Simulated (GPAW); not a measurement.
# Mg2Ge (Fm-3m) in GPAW: notebook, part 2 of 3

GPAW 26.7.0. Earlier steps stand in the parts before.

## 4. Optical spectrum, AM05

run.py reads:

```python
from ase.dft.bandgap import bandgap
from ase.io import read, write
from gpaw import GPAW, PW, setup_paths
from gpaw.response.df import DielectricFunction

setup_paths.insert(0, '.')

atoms = read('Mg2Ge.xyz')

calc = GPAW(mode=PW(650),
            xc='AM05',
            kpts={'size': (6, 6, 6), 'gamma': True},
            occupations={'name': 'fermi-dirac', 'width': 0.001},
            nbands=22,
            convergence={'density': 1e-06},
            maxiter=150,
            txt='gpaw.txt')
atoms.calc = calc
energy = atoms.get_potential_energy()
calc.write('gs.gpw')
write('result.traj', atoms)
print(f'Energy: {energy:.6f} eV')
print('Fermi level:', round(calc.get_fermi_level(), 4), 'eV')
print(f'Gap: {bandgap(calc)[0]:.4f} eV, direct: {bandgap(calc, direct=True)[0]:.4f} eV')

dense = calc.fixed_density(kpts={'size': (11, 11, 11), 'gamma': True},
                           nbands=48, convergence={'bands': 42, 'eigenstates': 1e-7},
                           update_fermi_level=True, txt='dense.txt')
dense.write('dense.gpw', mode='all')

df = DielectricFunction('dense.gpw', frequencies={'type': 'nonlinear', 'domega0': 0.05, 'omega2': 10},
                        eta=0.1, ecut=50, nbands=42, intraband=False, txt='df.txt')
for direction in ['x']:
    df.get_dielectric_function(xc='RPA', direction=direction, filename=f'df_{direction}.csv')
    e0, e = df.get_macroscopic_dielectric_constant(xc='RPA', direction=direction)
    print(f'{direction}: static eps {e0:.4f} without, {e:.4f} with local fields')
```

Mg2Ge.xyz reads:

```xyz
3
Lattice="0.0000000000 3.1890000000 3.1890000000 3.1890000000 0.0000000000 3.1890000000 3.1890000000 3.1890000000 0.0000000000" Properties=species:S:1:pos:R:3 pbc="T T T"
Ge     0.0000000000      0.0000000000      0.0000000000
Mg     4.7835000000      4.7835000000      4.7835000000
Mg     1.5945000000      1.5945000000      1.5945000000
```

Potentials or basis: PAW data sets generated in the run's folder for this functional, pw.

Command:

```console
> gpaw-setup -f AM05 Ge Mg
> OMP_NUM_THREADS=1 python run.py
```

gpaw.txt:

```text
__  _  _
 | _ |_)|_||  |
 |__||  | ||/\| - 26.7.0

Input parameters:
  mode=PW(ecut=650.0),
  convergence={'density': 1e-06},
  kpts=MonkhorstPack(size=(6, 6, 6), gamma=True),
  maxiter=150,
  nbands=22,
  occupations=Occupations(name='fermi-dirac', width=0.001),
  xc=XC(name='AM05')

Diagonalizing LCAO Hamiltonian
Converting LCAO to pw mode

                      Mg

            Mg

       Ge

Atoms  # Å, Bohr magnetons
|   | symbol |        x |        y |        z |    initial magnetic moments |
|---|--------|----------|----------|----------|-----------------------------|
| 0 |     Ge | 0.000000 | 0.000000 | 0.000000 | ( 0.0000,  0.0000,  0.0000) |
| 1 |     Mg | 4.783500 | 4.783500 | 4.783500 | ( 0.0000,  0.0000,  0.0000) |
| 2 |     Mg | 1.594500 | 1.594500 | 1.594500 | ( 0.0000,  0.0000,  0.0000) |

Unit cell  # Å
| periodic |        x |        y |        z |  lengths |    angles |
|----------|----------|----------|----------|----------|-----------|
|      yes | 0.000000 | 3.189000 | 3.189000 | 4.509927 | 60.000000 |
|      yes | 3.189000 | 0.000000 | 3.189000 | 4.509927 | 60.000000 |
|      yes | 3.189000 | 3.189000 | 0.000000 | 4.509927 | 60.000000 |

Number of symmetries: 48
Symmetry operations  # r_c * U_cc + t_c -> r_c
|    | kind |            matrix            |
|----|------|------------------------------|
|  0 |  σ   |  1, 0, 0,  1, 0,-1,  1,-1, 0 |
|  1 |  C2  |  1, 0, 0,  1,-1, 0,  1, 0,-1 |
|  2 |  E   |  1, 0, 0,  0, 1, 0,  0, 0, 1 |
|  3 |  σ   |  1, 0, 0,  0, 0, 1,  0, 1, 0 |
|  4 |  C4  |  1, 0,-1,  1, 0, 0,  1,-1, 0 |
|  5 |  S6  |  1, 0,-1,  1,-1, 0,  1, 0, 0 |
|  6 |  σ   |  1, 0,-1,  0, 1,-1,  0, 0,-1 |
|  7 |  C3  |  1, 0,-1,  0, 0,-1,  0, 1,-1 |
|  8 |  S6  |  1,-1, 0,  1, 0, 0,  1, 0,-1 |
|  9 |  C4  |  1,-1, 0,  1, 0,-1,  1, 0, 0 |
| 10 |  C3  |  1,-1, 0,  0,-1, 1,  0,-1, 0 |
| 11 |  σ   |  1,-1, 0,  0,-1, 0,  0,-1, 1 |
| 12 |  σ   |  0, 1, 0,  1, 0, 0,  0, 0, 1 |
| 13 |  C4  |  0, 1, 0,  0, 1,-1, -1, 1, 0 |
| 14 |  C3  |  0, 1, 0,  0, 0, 1,  1, 0, 0 |
| 15 |  S6  |  0, 1, 0, -1, 1, 0,  0, 1,-1 |
| 16 |  C2  |  0, 1,-1,  1, 0,-1,  0, 0,-1 |
| 17 |  σ   |  0, 1,-1,  0, 1, 0, -1, 1, 0 |
| 18 |  S4  |  0, 1,-1,  0, 0,-1,  1, 0,-1 |
| 19 |  C4  |  0, 1,-1, -1, 1, 0,  0, 1, 0 |
| 20 |  C3  |  0, 0, 1,  1, 0, 0,  0, 1, 0 |
| 21 |  σ   |  0, 0, 1,  0, 1, 0,  1, 0, 0 |
| 22 |  S6  |  0, 0, 1,  0,-1, 1, -1, 0, 1 |
| 23 |  C4  |  0, 0, 1, -1, 0, 1,  0,-1, 1 |
| 24 |  S4  |  0, 0,-1,  1, 0,-1,  0, 1,-1 |
| 25 |  C3  |  0, 0,-1,  0, 1,-1,  1, 0,-1 |
| 26 |  C2  |  0, 0,-1,  0,-1, 0, -1, 0, 0 |
| 27 |  S6  |  0, 0,-1, -1, 0, 0,  0,-1, 0 |
| 28 |  S4  |  0,-1, 1,  1,-1, 0,  0,-1, 0 |
| 29 |  C4  |  0,-1, 1,  0, 0, 1, -1, 0, 1 |
| 30 |  C2  |  0,-1, 1,  0,-1, 0,  1,-1, 0 |
| 31 |  σ   |  0,-1, 1, -1, 0, 1,  0, 0, 1 |
| 32 |  C3  |  0,-1, 0,  1,-1, 0,  0,-1, 1 |
| 33 |  S6  |  0,-1, 0,  0, 0,-1, -1, 0, 0 |
| 34 |  S4  |  0,-1, 0,  0,-1, 1,  1,-1, 0 |
| 35 |  C2  |  0,-1, 0, -1, 0, 0,  0, 0,-1 |
| 36 |  C2  | -1, 1, 0,  0, 1, 0,  0, 1,-1 |
| 37 |  S6  | -1, 1, 0,  0, 1,-1,  0, 1, 0 |
| 38 |  S4  | -1, 1, 0, -1, 0, 1, -1, 0, 0 |
| 39 |  C3  | -1, 1, 0, -1, 0, 0, -1, 0, 1 |
| 40 |  S6  | -1, 0, 1,  0, 0, 1,  0,-1, 1 |
| 41 |  C2  | -1, 0, 1,  0,-1, 1,  0, 0, 1 |
| 42 |  C3  | -1, 0, 1, -1, 1, 0, -1, 0, 0 |
| 43 |  S4  | -1, 0, 1, -1, 0, 0, -1, 1, 0 |
| 44 |  C2  | -1, 0, 0,  0, 0,-1,  0,-1, 0 |
| 45 |  i   | -1, 0, 0,  0,-1, 0,  0, 0,-1 |
| 46 |  σ   | -1, 0, 0, -1, 1, 0, -1, 0, 1 |
| 47 |  C2  | -1, 0, 0, -1, 0, 1, -1, 1, 0 |

BZ-sampling:
  Number of BZ points: 216
  Number of IBZ points: 16

  Monkhorst-Pack size: [6, 6, 6]
  Monkhorst-Pack shift: [0.08333333333333333, 0.08333333333333333, 0.08333333333333333]

K-points  # in reciprocal-cell coordinates
|     |                                coordinates |     weight |
|-----|--------------------------------------------|------------|
|   0 | (  0.00000000,   0.00000000,   0.00000000) | 0.00462963 |
|   1 | (  0.16666667,   0.16666667,   0.00000000) | 0.02777778 |
|   2 | (  0.16666667,   0.16666667,   0.16666667) | 0.03703704 |
|   3 | (  0.33333333,   0.16666667,   0.16666667) | 0.05555556 |
|   4 | (  0.33333333,   0.33333333,  -0.33333333) | 0.05555556 |
|   5 | (  0.33333333,   0.33333333,   0.00000000) | 0.02777778 |
|   6 | (  0.33333333,   0.33333333,   0.16666667) | 0.11111111 |
|   7 | (  0.33333333,   0.33333333,   0.33333333) | 0.03703704 |
|   8 | (  0.50000000,   0.33333333,  -0.33333333) | 0.11111111 |
|   9 | (  0.50000000,   0.33333333,  -0.16666667) | 0.05555556 |
| ... |                                            |            |
|  15 | (  0.50000000,   0.50000000,   0.50000000) | 0.01851852 |

Plane wave coefficients: 2457
Cutoff: 650.0 eV

Spin-components: 1 (collinear spins)
Bands:           22
Projectors:      15
Spin-degeneracy: 2
Datatype:        complex128

Parallelization:
  kpt:    1
  domain: 1
  band:   1

Density:
  Valence electrons: 24.0
  Components: 1
  Grid points: [27 27 27]
  Charge: 0.0  # |e|

Potential:
  Grid points: [27 27 27]

species:
  Ge:
    name:    Germanium
    Z:       32.0
    valence: 4
    core:    28
    charge:  0.0  # [|e|]
    compensation charges:
      type: gauss
      rc: 0.32  # [Å]
      lmax: 2
    cutoffs:
      filter: 1.77  # [Å]
      core: 3.42  # [Å]
    projectors
    | kind |    occ | energy [eV] | rcut [Å] |
    |------|--------|-------------|----------|
    |   4s |  2.000 |     -11.693 |    1.005 |
    |   4p |  2.000 |      -3.855 |    1.005 |
    |    s |        |      15.518 |    1.005 |
    |    p |        |      23.357 |    1.005 |
    |    d |        |       0.000 |    1.005 |

    Using partial waves for Ge as LCAO basis

  Mg:
    name:    Magnesium
    Z:       12.0
    valence: 10
    core:    2
    charge:  0.0  # [|e|]
    compensation charges:
      type: gauss
      rc: 0.33  # [Å]
      lmax: 2
    cutoffs:
      filter: 1.86  # [Å]
      core: 0.54  # [Å]
    projectors
    | kind |    occ | energy [eV] | rcut [Å] |
    |------|--------|-------------|----------|
    |   2s |  2.000 |     -79.446 |    1.090 |
    |   3s |  2.000 |      -4.645 |    1.090 |
    |   2p |  6.000 |     -46.563 |    1.085 |
    |   3p |  0.000 |      -1.288 |    1.085 |
    |    d |        |       0.000 |    1.037 |

    Using partial waves for Mg as LCAO basis

Reference energy: -67882.189951  # eV

eigensolver:
  PPCG
  Converge bands: occupied
  niter=2

density mixing:
  MSR1-Mixer
  Pratt-step length: 0.05
  Maximum mixing coefficient: 0.75
  Old densities: 10
  SVD Regularization: 0.005
  Good broyden scale: 1.0
  Trust region scale: 1.0
  Backstep threshold: 4.0
  History deletion threshold: 6.0
  Fourier metric: weight=20.0, sigma=0.015

occupation numbers:
  Fermi-Dirac:
    width: 0.0010  # eV

poisson solver:
  ecut: 5200.0  # eV

xc functional:
  name: AM05 with 2 nearest neighbor stencil

convergence criteria:
- Maximum integral of absolute [dens]ity change: 1e-06 electrons / valence electron
- Maximum [total energy] change in last 3 cyles: 0.0005 eV / valence electron
- Maximum integral of absolute [eigenst]ate change: 4e-08 eV^2 / valence electron
maximum number of iterations: 150

SCF iterations
|iter     | |      energy | eigst |  dens |
|---------|-|-------------|-------|-------|
|iter:   1| |   -9.153244 | +0.17 |       |
|iter:   2| |   -9.092691 | -2.25 | -1.18 |
|iter:   3| |   -8.832907 | -1.84 | -1.21 |
|iter:   4| |   -8.833422 | -3.42 | -1.86 |
|iter:   5| |   -8.833645c| -4.07 | -2.33 |
|iter:   6| |   -8.833649c| -5.99 | -3.56 |
|iter:   7| |   -8.833650c| -7.05 | -4.01 |
|iter:   8| |   -8.833650c| -8.38c| -4.82 |
|iter:   9| |   -8.833650c| -9.17c| -5.66 |
|iter:  10| |   -8.833650c| -9.70c| -6.25c|

Converged in 10 steps
Energy contributions relative to reference atoms: (reference = -67882.189951)

Energy contributions:
  Kinetic:          10.067068
  Coulomb:          -5.875389
  Zero:             -0.087888
  External:          0.000000
  Xc:              -12.937442
  Entropy:          -0.000000
  Spinorbit:         0.000000
  ----------------------------
  Free energy:      -8.833650
  Extrapolated:     -8.833650

dipole moment: (-20.817534, -20.817534, -20.817534)  # |e|*Ang

Fermi level: 4.544
Eigenvalues  # (at kpt = [0.000, 0.000, 0.000])
| band index |      eig [eV] | occ [0-2] |
|------------|---------------|-----------|
|          0 |       -71.250 |     2.000 |
|        ... |               |           |
|          4 |       -38.377 |     2.000 |
|          5 |       -38.364 |     2.000 |
|          6 |       -38.364 |     2.000 |
|          7 |       -38.364 |     2.000 |
|          8 |        -5.238 |     2.000 |
|          9 |         4.515 |     2.000 |
|         10 |         4.515 |     2.000 |
|         11 |         4.515 |     2.000 |
|         12 |         5.544 |     0.000 |
|         13 |         7.289 |     0.000 |
|         14 |         7.289 |     0.000 |
|         15 |         7.289 |     0.000 |
|         16 |        10.572 |     0.000 |
|         17 |        10.572 |     0.000 |
|         18 |        10.777 |     0.000 |
|         19 |        11.535 |     0.000 |
|        ... |               |           |
|         21 |        11.535 |     0.000 |

Gap: 0.055 eV
Transition (v -> c):
  (s=0, k=0, n=11, [0.00, 0.00, 0.00]) -> (s=0, k=12, n=12, [0.50, 0.50, 0.00])
Direct/indirect transitions are different
Direct gap: 1.029 eV
Transition at: (s=0, k=0, n=11, [0.00, 0.00, 0.00])
# Writing to gs.gpw (mode='')
```

Run time: 3.5 min. Hardware: 1 thread of Arm Neoverse V1, shared host; peak memory 0.49 GiB.

What came out:

```yaml
Free_energy: -8.8336 eV
Band_gap_on_the_k_mesh: 0.06 eV, indirect (least direct gap 1.03 eV)
```

Dielectric function (mean over the directions given):
| energy (eV) | real part | imaginary part |
| --- | --- | --- |
| 0.25 | 16.28 | 0.14 |
| 0.67 | 17.44 | 0.49 |
| 1.15 | 18.94 | 1.86 |
| 1.66 | 27.34 | 10.13 |
| 2.18 | 27.63 | 19.97 |
| 2.66 | 2.45 | 35.96 |
| 3.17 | -0.05 | 21.88 |
| 3.56 | -7.31 | 22.05 |
| 4.03 | -9.70 | 8.87 |
| 4.51 | -7.00 | 7.15 |
| 5.01 | -4.38 | 4.65 |
| 5.53 | -4.78 | 3.93 |
| 6.07 | -3.99 | 3.17 |
| 6.55 | -3.49 | 2.14 |
| 6.87 | -2.96 | 1.53 |
| 7.38 | -2.29 | 1.06 |
| 7.90 | -2.06 | 1.30 |
| 8.43 | -1.63 | 0.82 |
| 8.89 | -1.46 | 0.48 |
| 9.47 | -1.01 | 0.44 |
| 9.76 | -0.82 | 0.33 |
| 10.26 | -0.63 | 0.29 |
| 10.78 | -0.50 | 0.30 |
| 11.31 | -0.34 | 0.24 |
| 11.85 | -0.16 | 0.21 |
| 12.30 | -0.07 | 0.15 |
| 12.77 | 0.02 | 0.17 |
| 13.24 | 0.10 | 0.13 |
| 13.72 | 0.20 | 0.14 |
| 14.22 | 0.27 | 0.18 |
| 14.73 | 0.28 | 0.16 |
| 15.26 | 0.36 | 0.19 |
| 15.80 | 0.37 | 0.15 |
| 16.21 | 0.40 | 0.13 |
| 16.78 | 0.46 | 0.13 |
| 17.36 | 0.49 | 0.13 |
| 17.96 | 0.53 | 0.10 |
| 18.58 | 0.57 | 0.12 |
| 19.22 | 0.60 | 0.12 |
| 19.87 | 0.62 | 0.16 |

Caveat: with so narrow a direct gap the onset needs a denser k mesh; the long-wavelength limit can be off by a per cent or two; independent-particle spectra lack excitons; an odd mesh through Γ misses points on the zone boundary, where band edges often lie.

[end of part 2 of 3]
